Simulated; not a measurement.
# Structures of Mo3Os: which is lowest?

Plane-wave DFT with scalar-relativistic PAW potentials, cutoff 420 eV, Γ-centred meshes chosen by cell and gap, Gaussian smearing with energies taken to zero width. Every cell was relaxed (cell and atoms) in a run of its own, within the symmetry of its start. Functional: PBE.

Relaxed structures (starts from databases or built by putting these elements on another compound's sites):
A. P6_3/mmc, 8 atoms in the computed cell, a = 5.620 Å, c = 4.534 Å; sites (symmetry × multiplicity) Mo mm2 × 6, Os -6m2 × 2; start: built
B. Pm-3n, 8 atoms in the computed cell, a = 4.990 Å; sites (symmetry × multiplicity) Mo -4m.2 × 6, Os m-3. × 2; start: database
C. I4/mmm, 4 atoms in the computed cell, a = 3.948 Å, c = 7.968 Å; sites (symmetry × multiplicity) Mo -4m2 × 4 + 4/mmm × 2, Os 4/mmm × 2; start: built
D. P6_3/mmc, 8 atoms in the computed cell, a = 4.428 Å, c = 7.782 Å; sites (symmetry × multiplicity) Mo -6m2 × 2 + 3m. × 4, Os -6m2 × 2; start: built
E. Fm-3m, 4 atoms in the computed cell, a = 6.277 Å; sites (symmetry × multiplicity) Mo -43m × 8 + m-3m × 4, Os m-3m × 4; start: built

Rank them by energy. Could pressure change the order?

| structure | group | E − E(lowest) (meV/atom) | V (Å³/atom) | gap on mesh (eV) |
| --- | --- | --- | --- | --- |
| B | Pm-3n | 0.0 | 15.53 | 0.00 |
| E | Fm-3m | 142 | 15.46 | 0.00 |
| C | I4/mmm | 222 | 15.52 | 0.00 |
| A | P6_3/mmc | 245 | 15.50 | 0.00 |
| D | P6_3/mmc | 376 | 16.52 | 0.00 |

B is lowest, 142 meV/atom under E. The two lowest differ in volume by under 3 %, too little for a first-order estimate of what pressure does to that pair (other pairs aren't weighed here); with rigid cells even 3 % in favour of the higher one would need about 49 GPa. Other structures may lie lower than all of these, and vibrations aren't counted.

Spin-orbit coupling is left out, which matters for the bands of heavy elements.

Run times: 5 timed runs behind this (PBE cell relaxation; inputs of 4 to 8 atoms) needed 16 s to 4.4 min of wall time each (median 2 min), on one thread of various Intel Xeon processors. Launch command: `dft run input.yaml --threads 1 --pin off --max-ram 2560MiB --backend cpu --events-out ev --progress --plain --runs-dir out`. The hosts were shared, and the program was a development build.
